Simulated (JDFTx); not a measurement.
# BaO (Fm-3m) in JDFTx: notebook

One crystal, BaO, is run at these levels: PBE0 (exact-exchange share 0.1), PBE0 (exact-exchange share 0.2), PBE0 (exact-exchange share 0.25); tasks: single point.

Program: JDFTx 1.7.0 (patched build). These are calculated values, not measurements. Logs are shortened: lines on timing, memory, paths and dates and some standing lists are left out, and cuts for length are marked. The log counts tension as positive stress, the text compression.

## 1. Starting point

The structure is cubic, space group Fm-3m (No. 225). The conventional cell has a = 5.500 Å, b = 5.500 Å, c = 5.500 Å, α = 90.00°, β = 90.00°, γ = 90.00°. Ba (site symmetry m-3m) has 6 O at 2.75 Å as nearest neighbours. O (site symmetry m-3m) is surrounded by 6 Ba at 2.75 Å.

## 2. Single point, PBE0 (exact-exchange share 0.1)

The input, BaO.in:

```
lattice \
    0.0000000000     2.7500000000     2.7500000000 \
    2.7500000000     0.0000000000     2.7500000000 \
    2.7500000000     2.7500000000     0.0000000000
latt-scale 1.889726124626 1.889726124626 1.889726124626
coords-type Lattice
ion Ba     0.0000000000     0.0000000000     0.0000000000 1
ion O      0.5000000000     0.5000000000     0.5000000000 1

ion-species pseudo/Ba.upf
ion-species pseudo/O.upf
elec-cutoff 42 336
elec-ex-corr hyb-PBE0
exchange-parameters 0.1
kpoint-folding 2 2 2
elec-smearing Fermi 0.0018374661
elec-n-bands 14
electronic-SCF nIterations 100 energyDiffThreshold 1e-07
electronic-minimize nIterations 30 energyDiffThreshold 1e-7
converge-empty-states yes
forces-output-coords Cartesian

dump-name run.$VAR
dump End Ecomponents EigStats BandEigs Kpoints Forces Stress
```

Potentials or basis: PseudoDojo-SR-PBE-0.5-standard with smoothed tails.

On the command line:

```console
> jdftx -c 1 -i BaO.in -o BaO.out
```

What it wrote:

```text
*************** JDFTx 1.7.0 (patched build) ***************

Input parsed successfully to the following command list (including defaults):
[... the input with its defaults ...]

---------- Setting up symmetries ----------

Found 48 point-group symmetries of the bravais lattice
Found 48 space-group symmetries with basis
Applied RMS atom displacement 0 bohrs to make symmetries exact.

---------- Initializing the Grid ----------
R =
[            0      5.19675      5.19675  ]
[      5.19675            0      5.19675  ]
[      5.19675      5.19675            0  ]
unit cell volume = 280.689
G =
[  -0.604531   0.604531   0.604531  ]
[   0.604531  -0.604531   0.604531  ]
[   0.604531   0.604531  -0.604531  ]
Minimum fftbox size, Smin = [  64  64  64  ]
Chosen fftbox size, S = [  64  64  64  ]

---------- Initializing tighter grid for wavefunction operations ----------
R =
[            0      5.19675      5.19675  ]
[      5.19675            0      5.19675  ]
[      5.19675      5.19675            0  ]
unit cell volume = 280.689
G =
[  -0.604531   0.604531   0.604531  ]
[   0.604531  -0.604531   0.604531  ]
[   0.604531   0.604531  -0.604531  ]
Minimum fftbox size, Smin = [  44  44  44  ]
Chosen fftbox size, S = [  48  48  48  ]

---------- Exchange Correlation functional ----------
Initalized PBE GGA exchange.
Initalized PBE GGA correlation.
Will include 0.1 x exact exchange.

---------- Setting up pseudopotentials ----------
Width of ionic core gaussian charges (only for fluid interactions / plotting) set to 0

Reading pseudopotential file 'pseudo/Ba.upf':
  'Ba' pseudopotential, 'PBE' functional
  Generated using ONCVPSP code by D. R. Hamann
  10 valence electrons, 3 orbitals, 8 projectors, 1001 radial grid points, with lMax = 3
    5S    l: 0   occupation:  2.0   eigenvalue: -1.237518
    5P    l: 1   occupation:  6.0   eigenvalue: -0.688554
    6S    l: 0   occupation:  2.0   eigenvalue: -0.118700
  Core radius for overlap checks: 2.05 bohrs.

Reading pseudopotential file 'pseudo/O.upf':
  'O' pseudopotential, 'PBE' functional
  Generated using ONCVPSP code by D. R. Hamann
  6 valence electrons, 2 orbitals, 5 projectors, 936 radial grid points, with lMax = 2
    2S    l: 0   occupation:  2.0   eigenvalue: -0.880572
    2P    l: 1   occupation:  4.0   eigenvalue: -0.331869
  Core radius for overlap checks: 1.39 bohrs.

Initialized 2 species with 2 total atoms.

Folded 1 k-points by 2x2x2 to 8 k-points.

---------- Setting up k-points, bands, fillings ----------
Reduced to 3 k-points under symmetry.
Computing the number of bands and number of electrons
Calculating initial fillings.
nElectrons:  16.000000   nBands: 14   nStates: 3

----- Setting up reduced wavefunction bases (one per k-point) -----
average nbasis = 3640.375 , ideal nbasis = 3649.158

----- Initializing Supercell corresponding to k-point mesh -----
Lattice vector linear combinations in supercell:
[   2   0   0  ]
[   0   2   0  ]
[   0   0   2  ]
Supercell lattice vectors:
[  0  10.3935  10.3935  ]
[  10.3935  0  10.3935  ]
[  10.3935  10.3935  0  ]

-------- Setting up exchange kernel --------
Creating Wigner-Seitz truncated kernel on k-point supercell with sample count [  100 100 100 ]
Constructing Wigner-Seitz cell: 12 faces (12 quadrilaterals, 0 hexagons)
Gaussian width for range separation: 0.774392 bohrs.
FFT grid for long-range part: [ 100 100 100 ].
Planning fourier transform ... Done.
Computing truncated long-range part in real space ... Done.
Adding short-range part in reciprocal space ... Done.
Splitting supercell kernel to unit-cell with k-points ... Done.

---------- Setting up exact exchange ----------
Optimizing transforms to minimize k-point pairs ... done (1360 steps).
Reduced 64 k-pairs to 38 under symmetries.
Transforms per reduced k-pair: 1 min, 8 max, 4.2 mean.
Per-iteration cost relative to semi-local calculation ~ 60

---------- Setting up ewald sum ----------
Optimum gaussian width for ewald sums = 2.360272 bohr.
Real space sum over 1331 unit cells with max indices [  5  5  5  ]
Reciprocal space sum over 2197 terms with max indices [  6  6  6  ]

---------- Allocating electronic variables ----------
Initializing wave functions:  linear combination of atomic orbitals
Note: number of bands (14) exceeds available atomic orbitals (9)
Initializing semi-local functional for LCAO:
Initalized PBE GGA exchange.
Initalized PBE GGA correlation.
Ba pseudo-atom occupations:   s ( 2 2 )  p ( 6 )
O pseudo-atom occupations:   s ( 2 )  p ( 4 )
	FillingsUpdate:  mu: +0.652884884  nElectrons: 16.000000
LCAOMinimize: Iter:   0  F: -41.7122677183751662  |grad|_K:  3.929e-02  alpha:  1.000e+00
	FillingsUpdate:  mu: +0.574957184  nElectrons: 16.000000
LCAOMinimize: Iter:   1  F: -41.8665661642418812  |grad|_K:  2.667e-02  alpha:  1.843e-01  linmin: -2.964e-01  cgtest:  8.584e-01
LCAOMinimize: Encountered beta<0, resetting CG.
[... 14 lines of inner loops ...]
LCAOMinimize: Iter:   7  F: -41.9557898051384441  |grad|_K:  4.529e-07  alpha:  9.620e-01  linmin:  6.242e-03  cgtest: -1.365e-01
	FillingsUpdate:  mu: +0.452560273  nElectrons: 16.000000
LCAOMinimize: Iter:   8  F: -41.9557898051636826  |grad|_K:  1.639e-07  alpha:  4.211e-01  linmin: -3.048e-04  cgtest:  9.916e-03
LCAOMinimize: Converged (|Delta F|<1.000000e-06 for 2 iters).

-------- Electronic minimization -----------
Will mix electronic density at each iteration.
Constructing ACE exchange operator ... done.

	FillingsUpdate:  mu: +0.452560273  nElectrons: 16.000000
	FillingsUpdate:  mu: +0.388404308  nElectrons: 16.000000
SCF: Cycle:  0   F: -41.682403983952938   dF: -6.022e-02   |Residual|: 2.405e-01   |deigs|: 1.775e-01
	FillingsUpdate:  mu: +0.354039694  nElectrons: 16.000000
SCF: Cycle:  1   F: -41.734977343509328   dF: -5.257e-02   |Residual|: 7.850e-02   |deigs|: 4.176e-02
	FillingsUpdate:  mu: +0.362838918  nElectrons: 16.000000
SCF: Cycle:  2   F: -41.746825221600098   dF: -1.185e-02   |Residual|: 1.045e-02   |deigs|: 1.120e-02
	FillingsUpdate:  mu: +0.364967353  nElectrons: 16.000000
SCF: Cycle:  3   F: -41.747824341166734   dF: -9.991e-04   |Residual|: 6.341e-03   |deigs|: 1.044e-02
	FillingsUpdate:  mu: +0.364655172  nElectrons: 16.000000
SCF: Cycle:  4   F: -41.747765785864416   dF: +5.856e-05   |Residual|: 1.471e-03   |deigs|: 4.927e-03
	FillingsUpdate:  mu: +0.364573691  nElectrons: 16.000000
SCF: Cycle:  5   F: -41.747742296594751   dF: +2.349e-05   |Residual|: 1.612e-03   |deigs|: 9.217e-04
	FillingsUpdate:  mu: +0.364822151  nElectrons: 16.000000
SCF: Cycle:  6   F: -41.747934891819384   dF: -1.926e-04   |Residual|: 5.690e-04   |deigs|: 5.889e-04
	FillingsUpdate:  mu: +0.364838387  nElectrons: 16.000000
SCF: Cycle:  7   F: -41.748008171076272   dF: -7.328e-05   |Residual|: 1.025e-03   |deigs|: 4.713e-04
	FillingsUpdate:  mu: +0.364856697  nElectrons: 16.000000
SCF: Cycle:  8   F: -41.748060859975084   dF: -5.269e-05   |Residual|: 1.509e-03   |deigs|: 4.689e-04
	FillingsUpdate:  mu: +0.364757322  nElectrons: 16.000000
SCF: Cycle:  9   F: -41.748031517328641   dF: +2.934e-05   |Residual|: 6.903e-04   |deigs|: 4.754e-04
	FillingsUpdate:  mu: +0.364731146  nElectrons: 16.000000
SCF: Cycle: 10   F: -41.748034064844177   dF: -2.548e-06   |Residual|: 5.479e-04   |deigs|: 4.467e-04
	FillingsUpdate:  mu: +0.364710204  nElectrons: 16.000000
SCF: Cycle: 11   F: -41.748032216298782   dF: +1.849e-06   |Residual|: 4.181e-04   |deigs|: 3.999e-04
	FillingsUpdate:  mu: +0.364774640  nElectrons: 16.000000
SCF: Cycle: 12   F: -41.748081323385144   dF: -4.911e-05   |Residual|: 1.264e-03   |deigs|: 5.161e-04
	FillingsUpdate:  mu: +0.364728728  nElectrons: 16.000000
[... 135 lines left out ...]
	FillingsUpdate:  mu: +0.362241629  nElectrons: 16.000000
VxxLoop: Iter:  5   F: -41.747398030137084   dF: -3.414e-06
Constructing ACE exchange operator ... done.

	FillingsUpdate:  mu: +0.362240132  nElectrons: 16.000000
SCF: Cycle:  0   F: -41.747396666940865   dF: +1.363e-06   |Residual|: 4.310e-06   |deigs|: 2.518e-07
	FillingsUpdate:  mu: +0.362241243  nElectrons: 16.000000
SCF: Cycle:  1   F: -41.747397053312781   dF: -3.864e-07   |Residual|: 4.353e-06   |deigs|: 1.877e-06
	FillingsUpdate:  mu: +0.362241193  nElectrons: 16.000000
[... 19 further cycles ...]
SCF: Cycle: 21   F: -41.747396843416446   dF: -2.717e-08   |Residual|: 8.866e-08   |deigs|: 1.525e-07
	FillingsUpdate:  mu: +0.362241352  nElectrons: 16.000000
SCF: Cycle: 22   F: -41.747396841209977   dF: +2.206e-09   |Residual|: 3.460e-08   |deigs|: 7.661e-08
SCF: Converged (|Residual|<1.000000e-07 for 2 iters).

	FillingsUpdate:  mu: +0.362241352  nElectrons: 16.000000
VxxLoop: Iter:  6   F: -41.747396841209977   dF: +1.189e-06
Constructing ACE exchange operator ... done.

	FillingsUpdate:  mu: +0.362241381  nElectrons: 16.000000
SCF: Cycle:  0   F: -41.747397071668217   dF: -2.305e-07   |Residual|: 2.054e-07   |deigs|: 2.623e-07
	FillingsUpdate:  mu: +0.362241378  nElectrons: 16.000000
SCF: Cycle:  1   F: -41.747397072534525   dF: -8.663e-10   |Residual|: 1.854e-07   |deigs|: 1.004e-07
	FillingsUpdate:  mu: +0.362241381  nElectrons: 16.000000
SCF: Cycle:  2   F: -41.747397079971883   dF: -7.437e-09   |Residual|: 1.058e-07   |deigs|: 9.561e-08
SCF: Converged (|Delta E|<1.000000e-07 for 2 iters).

	FillingsUpdate:  mu: +0.362241381  nElectrons: 16.000000
VxxLoop: Iter:  7   F: -41.747397079971883   dF: -2.388e-07
Constructing ACE exchange operator ... done.

	FillingsUpdate:  mu: +0.362241384  nElectrons: 16.000000
SCF: Cycle:  0   F: -41.747397102122164   dF: -2.215e-08   |Residual|: 1.023e-07   |deigs|: 9.977e-08
	FillingsUpdate:  mu: +0.362241384  nElectrons: 16.000000
SCF: Cycle:  1   F: -41.747397099212954   dF: +2.909e-09   |Residual|: 5.780e-08   |deigs|: 9.328e-08
	FillingsUpdate:  mu: +0.362241384  nElectrons: 16.000000
SCF: Cycle:  2   F: -41.747397102171391   dF: -2.958e-09   |Residual|: 1.249e-07   |deigs|: 9.048e-08
	FillingsUpdate:  mu: +0.362241384  nElectrons: 16.000000
SCF: Cycle:  3   F: -41.747397103671879   dF: -1.500e-09   |Residual|: 1.540e-07   |deigs|: 8.805e-08
SCF: Converged (|Delta E|<1.000000e-07 for 2 iters).

	FillingsUpdate:  mu: +0.362241384  nElectrons: 16.000000
VxxLoop: Iter:  8   F: -41.747397103671879   dF: -2.370e-08
Setting wave functions to eigenvectors of Hamiltonian
Converging empty states (this may take a while): |deigs|: 5.306e-06
Computing exact exchange ... done.

# Stress tensor in Cartesian coordinates [Eh/a0^3]:
[ -6.95875e-05            0            0  ]
[            0 -6.95875e-05            0  ]
[            0            0 -6.95875e-05  ]

# Ionic positions in lattice coordinates:
ion Ba   0.000000000000000   0.000000000000000   0.000000000000000 1
ion O   0.500000000000000   0.500000000000000   0.500000000000000 1

# Forces in Cartesian coordinates:
force Ba   0.000000000000000  -0.000000000000000   0.000000000000000 1
force O   0.000000000000000  -0.000000000000000   0.000000000000000 1

# Energy components:
   Eewald =      -36.2875665820460043
       EH =        7.1732372968168470
     Eloc =      -23.6460689765099268
      Enl =        1.3265814488998302
      Exc =       -9.8406887464125106
 Exc_core =        2.5589570627535823
      EXX =       -0.6681299030046703
       KE =       17.6362812958312105
-------------------------------------
     Etot =      -41.7473971036716378
       TS =        0.0000000000002429
-------------------------------------
        F =      -41.7473971036718794

IonicMinimize: Iter:   0  F: -41.747397103671879  |grad|_K:  7.509e-42
IonicMinimize: Converged (|grad|_K<1.000000e-04).

#--- Lowdin population analysis ---
# oxidation-state Ba +1.681
# oxidation-state O -1.373

Dumping 'run.eigStats' ...
	eMin: -0.659240 at state 0 ( [ +0.000000 +0.000000 +0.000000 ] spin 0 )
	HOMO: +0.313593 at state 2 ( [ +0.000000 +0.500000 +0.500000 ] spin 0 )
	mu  : +0.362241
	LUMO: +0.410871 at state 2 ( [ +0.000000 +0.500000 +0.500000 ] spin 0 )
	eMax: +0.709509 at state 2 ( [ +0.000000 +0.500000 +0.500000 ] spin 0 )
	HOMO-LUMO gap: +0.097278
	Optical gap  : +0.097278 at state 2 ( [ +0.000000 +0.500000 +0.500000 ] spin 0 )
Done!
[note: the Lowdin charges miss the electrons that lie outside the files' atomic orbitals]
[note: mu as printed may lie anywhere between the filled and the empty levels]
```

Wall time 4.2 min (1 thread of AMD EPYC 9R45 (Zen 5), shared host); peak memory 0.21 GiB.

The run converged, but some of its settings lie outside the range that counts as converged, so its numbers aren't taken as properties of the crystal.

What came out:

* Free energy: -1136.0045 eV
* Pressure: 2.0 GPa
* Band gap on the k mesh: 2.65 eV, direct

Caveat: the k mesh is coarse (spacing up to 0.99 Å⁻¹), so the values aren't converged, least of all with exact exchange; the hybrid runs on potentials with a model core; the potentials were made for another functional, which shifts forces and pressure; spin-orbit coupling is left out, which moves the levels of the heavy elements.

## 3. Single point, PBE0 (exact-exchange share 0.2)

BaO.in, as its differences from that of step 2:

```diff
@@ -13,3 +13,3 @@
 elec-ex-corr hyb-PBE0
-exchange-parameters 0.1
+exchange-parameters 0.2
 kpoint-folding 2 2 2
@@ -23,2 +23,2 @@
 dump-name run.$VAR
-dump End Ecomponents EigStats BandEigs Kpoints Forces Stress
+dump End Ecomponents EigStats BandEigs Kpoints Forces Stress ElecDensity Dtot KEdensity
```

Potentials or basis: PseudoDojo-SR-PBE-0.5-standard with smoothed tails.

On the command line:

```console
> jdftx -c 1 -i BaO.in -o BaO.out
```

What it wrote:

```text
*************** JDFTx 1.7.0 (patched build) ***************

Input parsed successfully to the following command list (including defaults):
[... the input with its defaults ...]

---------- Setting up symmetries ----------

Found 48 point-group symmetries of the bravais lattice
Found 48 space-group symmetries with basis
Applied RMS atom displacement 0 bohrs to make symmetries exact.

---------- Initializing the Grid ----------
R =
[            0      5.19675      5.19675  ]
[      5.19675            0      5.19675  ]
[      5.19675      5.19675            0  ]
unit cell volume = 280.689
G =
[  -0.604531   0.604531   0.604531  ]
[   0.604531  -0.604531   0.604531  ]
[   0.604531   0.604531  -0.604531  ]
Minimum fftbox size, Smin = [  64  64  64  ]
Chosen fftbox size, S = [  64  64  64  ]

---------- Initializing tighter grid for wavefunction operations ----------
R =
[            0      5.19675      5.19675  ]
[      5.19675            0      5.19675  ]
[      5.19675      5.19675            0  ]
unit cell volume = 280.689
G =
[  -0.604531   0.604531   0.604531  ]
[   0.604531  -0.604531   0.604531  ]
[   0.604531   0.604531  -0.604531  ]
Minimum fftbox size, Smin = [  44  44  44  ]
Chosen fftbox size, S = [  48  48  48  ]

---------- Exchange Correlation functional ----------
Initalized PBE GGA exchange.
Initalized PBE GGA correlation.
Will include 0.2 x exact exchange.

[... 219 lines left out ...]
SCF: Converged (|Delta E|<1.000000e-07 for 2 iters).
[... 19 lines left out ...]
	FillingsUpdate:  mu: +0.358748497  nElectrons: 16.000000
SCF: Cycle:  0   F: -41.682803676429188   dF: +5.537e-08   |Residual|: 1.163e-06   |deigs|: 1.136e-07
	FillingsUpdate:  mu: +0.358748544  nElectrons: 16.000000
SCF: Cycle:  1   F: -41.682803544559050   dF: +1.319e-07   |Residual|: 2.126e-07   |deigs|: 3.848e-07
	FillingsUpdate:  mu: +0.358748541  nElectrons: 16.000000
[... 13 further cycles ...]
SCF: Cycle: 15   F: -41.682803686712333   dF: -3.540e-09   |Residual|: 9.761e-07   |deigs|: 1.284e-08
	FillingsUpdate:  mu: +0.358748526  nElectrons: 16.000000
SCF: Cycle: 16   F: -41.682803693979032   dF: -7.267e-09   |Residual|: 1.050e-06   |deigs|: 1.964e-08
SCF: Converged (|Delta E|<1.000000e-07 for 2 iters).

	FillingsUpdate:  mu: +0.358748526  nElectrons: 16.000000
VxxLoop: Iter:  8   F: -41.682803693979032   dF: +3.782e-08
Setting wave functions to eigenvectors of Hamiltonian
Converging empty states (this may take a while): |deigs|: 4.414e-07
Computing exact exchange ... done.

# Stress tensor in Cartesian coordinates [Eh/a0^3]:
[ -5.29192e-05            0            0  ]
[            0 -5.29192e-05            0  ]
[            0            0 -5.29192e-05  ]

# Ionic positions in lattice coordinates:
ion Ba   0.000000000000000   0.000000000000000   0.000000000000000 1
ion O   0.500000000000000   0.500000000000000   0.500000000000000 1

# Forces in Cartesian coordinates:
force Ba   0.000000000000000   0.000000000000000   0.000000000000000 1
force O   0.000000000000000  -0.000000000000000  -0.000000000000000 1

# Energy components:
   Eewald =      -36.2875665820460043
       EH =        7.1716833251753158
     Eloc =      -23.5852017573657626
      Enl =        1.3089257344508529
      Exc =       -8.8361533836990933
 Exc_core =        2.2921729370250463
      EXX =       -1.3372924544181839
       KE =       17.5906284868988010
-------------------------------------
     Etot =      -41.6828036939790323
       TS =        0.0000000000000001
-------------------------------------
        F =      -41.6828036939790323

IonicMinimize: Iter:   0  F: -41.682803693979032  |grad|_K:       -nan
IonicMinimize: None of the convergence criteria satisfied after 0 iterations.

#--- Lowdin population analysis ---
# oxidation-state Ba +1.692
# oxidation-state O -1.393

Dumping 'run.eigStats' ...
	eMin: -0.696496 at state 0 ( [ +0.000000 +0.000000 +0.000000 ] spin 0 )
	HOMO: +0.294551 at state 2 ( [ +0.000000 +0.500000 +0.500000 ] spin 0 )
	mu  : +0.358749
	LUMO: +0.420635 at state 2 ( [ +0.000000 +0.500000 +0.500000 ] spin 0 )
	eMax: +0.728463 at state 1 ( [ +0.000000 +0.000000 +0.500000 ] spin 0 )
	HOMO-LUMO gap: +0.126084
	Optical gap  : +0.126084 at state 2 ( [ +0.000000 +0.500000 +0.500000 ] spin 0 )
Done!
[note: the Lowdin charges miss the electrons that lie outside the files' atomic orbitals]
[note: mu as printed may lie anywhere between the filled and the empty levels]
```

Run time: 3.4 min. Hardware: 1 thread of AMD EPYC 9R45 (Zen 5), shared host; peak memory 0.21 GiB.

These settings aren't checked as converged: the numbers below hold their error.

Results:

```
Free energy            : -1134.2469 eV
Pressure               : 1.6 GPa
Band gap on the k mesh : 3.43 eV, direct
```

Caveat: the k mesh is coarse (spacing up to 0.99 Å⁻¹), so the values aren't converged, least of all with exact exchange; the hybrid runs on potentials with a model core; the potentials were made for another functional, which shifts forces and pressure; spin-orbit coupling is left out, which moves the levels of the heavy elements.

## 4. Single point, PBE0 (exact-exchange share 0.25)

BaO.in, as its differences from that of step 3:

```diff
@@ -13,3 +13,3 @@
 elec-ex-corr hyb-PBE0
-exchange-parameters 0.2
+exchange-parameters 0.25
 kpoint-folding 2 2 2
@@ -23,2 +23,2 @@
 dump-name run.$VAR
-dump End Ecomponents EigStats BandEigs Kpoints Forces Stress ElecDensity Dtot KEdensity
+dump End Ecomponents EigStats BandEigs Kpoints Forces Stress
```

On the command line:

```console
> jdftx -c 1 -i BaO.in -o BaO.out
```

It took 4.5 min on 1 thread of AMD EPYC 9R45 (Zen 5), shared host; peak memory 0.21 GiB.

The run converged, but some of its settings lie outside the range that counts as converged, so its numbers aren't taken as properties of the crystal.

Results:

| Property | Result |
| --- | --- |
| Free energy | -1133.3786 eV |
| Pressure | 1.3 GPa |
| Band gap on the k mesh | 3.83 eV, direct |

Caveat: the k mesh is coarse (spacing up to 0.99 Å⁻¹), so the values aren't converged, least of all with exact exchange; the hybrid runs on potentials with a model core; the potentials were made for another functional, which shifts forces and pressure; spin-orbit coupling is left out, which moves the levels of the heavy elements.
